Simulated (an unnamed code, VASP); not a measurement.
**CdTe in VASP and in the unnamed code**

```xyz
4
Lattice="4.5387 0.0000 0.0000 -2.2693 3.9306 0.0000 0.0000 0.0000 7.4472" Properties=species:S:1:pos:R:3 pbc="T T T"
Te    2.2693    1.3102    6.5136
Te    0.0000    2.6204    2.7900
Cd    2.2693    1.3102    3.7263
Cd    0.0000    2.6204    0.0027
```

Change from the starting cell: volume scaled by 0.94.

Alike in both runs: task single point; functional PBE; k mesh 7 × 7 × 4; occupations fermi-dirac, width 0.05 eV; no spin polarisation.

|  | VASP | unnamed code |
| --- | --- | --- |
| version | VASP 6.6.1 | unnamed code |
| potentials or method | VASP PAW PBE potentials, release 64 (Te, Cd) | unnamed-code PAW |
| plane-wave cutoff (eV) | 520 | 420 |
| valence electrons in the cell | 36 | 72 |

|  | VASP | unnamed code | unnamed code less VASP |
| --- | --- | --- | --- |
| gap on the k mesh at the Fermi level (eV) | 0.89 | 0.89 | +0.001 |
| least direct gap on the mesh (eV) | 0.89 | 0.89 | +0.001 |
| pressure (GPa) | 3.9 | 3.8 | -0.15 |
| rms of the force components (eV/Å) | 0.005 | 0.005 | -0.0002 |

Atom by atom the forces differ by 0.000 eV/Å (rms over components). The two sets of potentials don't hold the same shells in valence.

Caveats: spin-orbit coupling is left out, which moves the levels of the heavy elements; odd divisions of the mesh miss points on the zone boundary, where band edges often lie, so the gap on the mesh can be too wide (unnamed code).

Cost of the runs:

- unnamed code: 8.7 s of wall time on 2 threads of an Arm Neoverse V1, started by `dft run input.yaml --threads 2 --pin off --max-ram 5120MiB --backend cpu --events-out ev --progress --plain --runs-dir out`.

Each time is that of a single run on a host shared with other jobs, which can slow it. A run may also have computed things that aren't shown. The unnamed code was a development build. These times show the scale of the cost.
